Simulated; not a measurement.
All numbers below come from an electronic-structure code, DFT PBE, scalar-relativistic, plane waves, PAW. All cells share a 420 eV cutoff and Γ-centred k meshes spaced about 0.3 Å⁻¹ or finer (0.25 for metals, 2π included). No spin polarisation in the final relaxations.

These are static total energies at zero pressure. All come from trial cells, and lower structures may exist.

**Question.** These unrelaxed guesses for Li₅Sn₂ are each relaxed within their symmetry. Order them by the energy at which they end, lowest first.
A.

Space group R-3m:H (No. 166). a = 4.576 Å, b = 4.576 Å, c = 19.791 Å, α = 90.00°, β = 90.00°, γ = 120.00°
| atom | site | symmetry | x | y | z |
| --- | --- | --- | --- | --- | --- |
| Li | 3b | -3m | 0.3333 | 0.6667 | 0.1667 |
| Li | 6c | 3m | 0.3333 | 0.6667 | 0.3125 |
| Li | 6c | 3m | 0.0000 | 0.0000 | 0.2130 |
| Sn | 6c | 3m | 0.6667 | 0.3333 | 0.2588 |

B.

Space group I4 (No. 79). a = 6.190 Å, b = 6.190 Å, c = 6.664 Å, α = 90.00°, β = 90.00°, γ = 90.00°
| atom | site | symmetry | x | y | z |
| --- | --- | --- | --- | --- | --- |
| Li | 8c | 1 | 0.3412 | 0.2422 | 0.8579 |
| Li | 2a | 4.. | 0.0000 | 0.0000 | 0.8493 |
| Sn | 4b | 2.. | 0.5000 | 0.0000 | 0.1096 |

C.

Space group P-3m1 (No. 164). a = 4.470 Å, b = 4.470 Å, c = 6.321 Å, α = 90.00°, β = 90.00°, γ = 120.00°
| atom | site | symmetry | x | y | z |
| --- | --- | --- | --- | --- | --- |
| Li | 3f | .2/m. | 0.5000 | 0.0000 | 0.5000 |
| Li | 2c | 3m. | 0.0000 | 0.0000 | 0.8169 |
| Sn | 2d | 3m. | 0.3333 | 0.6667 | 0.9552 |

**Answer.** A (ends in R-3m, 0 meV/atom), B (ends in I4mm, 143 meV/atom), C (ends in P6/mmm, 188 meV/atom).

With atoms moved at random, R-3m came back. Without a clear test, and held by symmetry: I4mm and P6/mmm. The R-3m cell has the structure into which a cell as deposited in COD relaxes. Some candidate types were left out of the draw beforehand, so a known form may be missing.

Timing: 8 of the runs behind this (PBE cell relaxation; inputs of 7 atoms) took 10 s to 3.8 min of wall time each (median 1.7 min), on one thread of Arm Neoverse V2. Launch command: `dft run input.yaml --threads 1 --pin off --max-ram 2560MiB --backend cpu --events-out ev --progress --plain --runs-dir out`. The hosts were shared, so the times are rough. The program was a development build.
